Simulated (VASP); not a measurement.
# CeRh3: single point with PBE

CeRh3:

```
CELL_PARAMETERS angstrom
4.07122 0.00000 0.00000
0.00000 4.07122 0.00000
0.00000 0.00000 4.07122
ATOMIC_POSITIONS crystal
Rh 0.00000 0.50000 0.50000
Rh 0.50000 0.00000 0.50000
Rh 0.50000 0.50000 0.00000
Ce 0.00000 0.00000 0.00000
```

```
Program                : VASP 6.6.1
Task                   : single point
Functional             : PBE
Potentials or basis    : VASP PAW PBE potentials, release 64 (Rh_pv, Ce)
Cutoff                 : 520 eV
k mesh                 : 5 × 5 × 5
Occupations            : fermi-dirac, width 0.1 eV
Spin                   : no spin polarisation
Dipole correction      : no
Further INCAR settings : ALGO = Normal; EDIFF = 1e-07; NBANDS = 36
```

```yaml
Pressure: -1.1 GPa
Band_gap_on_the_k_mesh: none (metal or under the smearing width)
```

Levels at points of the mesh, in eV from the Fermi level:
| k point | band 26 | band 27 | band 28 | band 29 | band 30 | band 31 |
| --- | --- | --- | --- | --- | --- | --- |
| (0.00, 0.00, 0.00) | 0.33 | 0.75 | 0.75 | 0.75 | 0.78 | 0.78 |

Wall time 22 s on 1 thread of Intel(R) Xeon(R) 6975P-C (Granite Rapids), with other jobs on the host, peak memory 0.18 GiB.

Caveat: without U or exact exchange the f levels are misplaced, which can shift volumes. The run has no spin-orbit coupling, so splittings on Ce are missing.
